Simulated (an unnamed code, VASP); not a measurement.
**One calculation of LiHF2, two programs**

The input INCAR:

```
SYSTEM = LiHF2
  PREC = Accurate
  ENCUT = 520
  EDIFF = 1E-6
  ISMEAR = 0
  SIGMA = 0.05
  LREAL = .False.
  LASPH = .True.
  NELM = 100
  ALGO = Normal
  ISIF = 2
  LWAVE = .False.
  LCHARG = .False.
  NBANDS = 17
```

The input KPOINTS:

```
regular mesh
0
Gamma
  10 10 6
  0 0 0
```

The input POSCAR:

```
LiHF2
1.0
    2.4860430577     -1.4422541094     -0.2374651971
    2.4860430577      1.4422541094     -0.2374651971
   -2.8576321075      0.0000000000      4.6222088918
Li H F
1 1 2
Direct
    0.0000000000      0.0000000000      0.0000000000
    0.0000000000      0.0000000000      0.5000000000
    0.1177654234      0.1913072607      0.7600779948
    0.7633505134      0.8368923507      0.2352631068
```

Input for the unnamed code:

```yaml
crystal:
  lattice:
    - [2.4860430577, -1.4422541094, -0.2374651971]
    - [2.4860430577, 1.4422541094, -0.2374651971]
    - [-2.8576321075, 0.0, 4.6222088918]
  atoms:
    - { symbol: Li, position: [0.0, 0.0, 0.0] }
    - { symbol: H, position: [0.0, 0.0, 0.5] }
    - { symbol: F, position: [0.1177654234, 0.1913072607, 0.7600779948] }
    - { symbol: F, position: [0.7633505134, 0.8368923507, 0.2352631068] }
basis:
  ecutwfc: 420
kpoints:
  mp_grid: { grid: [10, 10, 6] }
hamiltonian:
  xc: lda
scf:
  occupations: { method: gaussian, width: 0.05 }
output:
  forces: true
  stress: true
  eigenvalues: true
```

Change from the starting cell: all F atoms moved -0.150 Å, as atom 3 along Cartesian [1 -1 0].

Alike in both runs: task single point; functional LDA; k mesh 10 × 10 × 6; occupations gaussian, width 0.05 eV; no spin polarisation.

|  | VASP | unnamed code |
| --- | --- | --- |
| version | VASP 6.6.1 | unnamed code |
| potentials or method | VASP PAW LDA potentials, release 64 (Li_sv, H, F) | scalar-relativistic, plane waves, PAW |
| plane-wave cutoff (eV) | 520 | 420 |
| valence electrons in the cell | 18 | 18 |

```tsv
	VASP	unnamed code	unnamed code less VASP
gap on the k mesh at the Fermi level (eV)	8.11	8.15	+0.038
least direct gap on the mesh (eV)	8.18	8.21	+0.036
rms of the force components (eV/Å)	0.313	0.327	+0.0138
```

Atom by atom the forces differ by 0.040 eV/Å (rms over components).

 A k mesh can miss the band edges.
